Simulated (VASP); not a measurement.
# Response to an epitaxial strain: which k mesh is enough?

VASP 6.6.1, response to an epitaxial strain. Wanted: D ln c / d ln a, c relaxed at each in-plane lattice within 0.03 d ln c / d ln a; biaxial modulus within 3 %.

How a row was found: one setting at a time is tightened, the rest of the input stays as it is, and the loosest value from which all tighter runs agree with the tightest within half of the tolerance is taken.

| Material | Functional | D ln c / d ln a, c relaxed at each in-plane lattice: mesh (spacing, 1/Å) | Biaxial modulus: mesh (spacing, 1/Å) |
|---|---|---|---|
| HfS₂ (P-3m1) | PBE+D3(BJ) | 7 × 7 × 4 (0.28) | 7 × 7 × 4 (0.28) |
| MgTe (F-43m) | PBE+D3(BJ) | 3 × 3 × 3 (0.32) | 3 × 3 × 3 (0.32) |
| KCl (Pm-3m) | PBE | 5 × 5 × 5 (0.33) | ≤ 3 × 3 × 3 (≥ 0.55) |
| CsI (Pm-3m) | PBE | 4 × 4 × 4 (0.34) | 4 × 4 × 4 (0.34) |
| BP (F-43m) | PBEsol | 3 × 3 × 3 (0.46) | 3 × 3 × 3 (0.46) |
| SiC (F-43m) | PBE | 3 × 3 × 3 (0.48) | 3 × 3 × 3 (0.48) |
| BN (P6_3mc) | AM05 | 6 × 6 × 3 (0.50) | 6 × 6 × 3 (0.50) |
| ZnS (P6_3mc) | PBEsol | 4 × 4 × 2 (0.50) | 5 × 5 × 3 (0.38) |

A ≤ means that even the loosest run tried was enough; a > means that the value before the tightest run was still off, so the need isn't settled.

The spacing is the largest over the three reciprocal axes, with the factor 2π.

Timing: 8 timed runs behind this (inputs of 2 to 8 atoms) needed 21 to 79 min of wall time each (median 41 min), on 1 to 4 MPI ranks of various AMD EPYC and Intel Xeon processors. The hosts were shared, so the times are rough.
